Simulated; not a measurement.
# YAu: moving Au off its site

YAu, Pm-3m, a = 3.559 Å (as given, not relaxed at this level: 2.3 GPa). The structure is a COD entry; whether it is the stable form wasn't checked. The program: r2SCAN, PAW, 500 eV, Γ-centred 14×14×14 mesh on 2 atoms, Gaussian smearing 0.15 eV; no spin polarisation.

```
Y Au
1.0
     3.55900    0.00000    0.00000
     0.00000    3.55900    0.00000
     0.00000    0.00000    3.55900
Y Au
1 1
Cartesian
  1.7795 1.7795 1.7795
  0.0000 0.0000 0.0000
```

Atom 2 (Au) moves by x along the unit vector (-0.577, -0.577, -0.577), with its periodic images; all else is held. y is the free energy of the cell over the start, F the force along the path summed over the moved atoms. Symmetry makes y even in x.

| x (Å) | y (meV) | F (eV/Å) |
| --- | --- | --- |
| -0.1000 | ? | ? |
| -0.0500 | 3.20 | 0.13 |
| 0.0000 | 0.00 | 0.00 |
| 0.0125 | 0.20 | -0.03 |
| 0.0250 | 0.80 | -0.06 |
| 0.0375 | 1.80 | -0.10 |
| 0.0625 | 5.01 | -0.16 |
| 0.0750 | 7.23 | -0.19 |
| 0.0875 | 9.87 | -0.23 |

**Question.** Fit y = c2 x² + c4 x⁴ to the energies of the other rows, give the force constant, and predict energy and force of the missing row.

**Answer.** Least squares on the rows shown. y = 1276 x² + 1704 x⁴. The force constant is 2 c2 = 2.55 eV/Å², for the cell as given, at 2.3 GPa (for all images moving together, not for a lone atom). With two atoms in a cubic cell this is the optical mode at Γ (in a metal it hangs on mesh and smearing): ω = 521.5 √(2 c2/μ) = 106 cm⁻¹ for μ = 61.26 u. The force −dy/dx at the missing row is 0.26 eV/Å (computed 0.26). At x = -0.1000 the fit asked for gives 12.93 meV. The run gave 12.93 meV, the same to the digits shown.

Spin–orbit coupling is left out, which can shift energies with elements as heavy as these.

Time and hardware: 9 of the runs behind this (r2SCAN single point; inputs of 2 atoms) needed 14 to 52 s of wall time each (median 42 s), on one thread of Arm Neoverse V2. Launch command: `dft run input.yaml --threads 1 --pin off --max-ram 2560MiB --backend cpu --events-out ev --progress --plain --runs-dir out`. The hosts were shared, so the times are rough. The program was a development build.
